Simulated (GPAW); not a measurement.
Crystal: NbW.

```
W Nb
1.0
     1.61743   -2.27363    0.00000
     1.61743    2.27363    0.00000
     0.00000    0.00000    4.59849
W Nb
1 1
Direct
  0.50000 0.50000 0.50000
  0.00000 0.00000 0.00000
```

The cell comes from a database or a generator and needn't be the stable form of this composition.

| Item | Value |
| --- | --- |
| Program | GPAW 26.7.0 |
| Task | single point |
| Functional | PBE |
| Potentials or basis | GPAW PAW data sets (gpaw-data 1.2.1) |
| Cutoff | 600 eV |
| Basis | pw |
| k mesh | 10 × 10 × 6 |
| Occupations | fermi-dirac, width 0.05 eV |
| Spin | no spin polarisation |

On this cell: pressure -0.2 GPa; largest force under 0.003 eV/Å; band gap on the k mesh none (metal or under the smearing width).

The same run follows on a disturbed copy (atoms moved at random, drawn with an rms of 0.05 Å):

```
W Nb
1.0
     1.61743   -2.27363    0.00000
     1.61743    2.27363    0.00000
     0.00000    0.00000    4.59849
W Nb
1 1
Direct
  0.49160 0.50511 0.50362
  0.99746 0.01451 0.00311
```

Question: What changes?

Answer: The energy (extrapolated to zero smearing) moves by +1.3 meV/atom; pressure -0.1 GPa; largest force 0.191 eV/Å; band gap on the k mesh none (metal or under the smearing width).

Forces on the atoms (eV/Å):
```
W    0.182  0.050 -0.027
Nb  -0.182 -0.050  0.027
```

Stress tensor (GPa, compression positive):
```
-0.42 -0.01  0.00
-0.01  0.09  0.00
 0.00  0.00 -0.07
```

Timing: of two timed runs behind this (PBE single point; inputs of 2 atoms), the shorter took 2.4 min of wall time and the longer 5.2 min, on one thread of Intel Xeon at 2.5 GHz (Skylake/Cascade Lake). The hosts were shared with other jobs, which can slow a run.
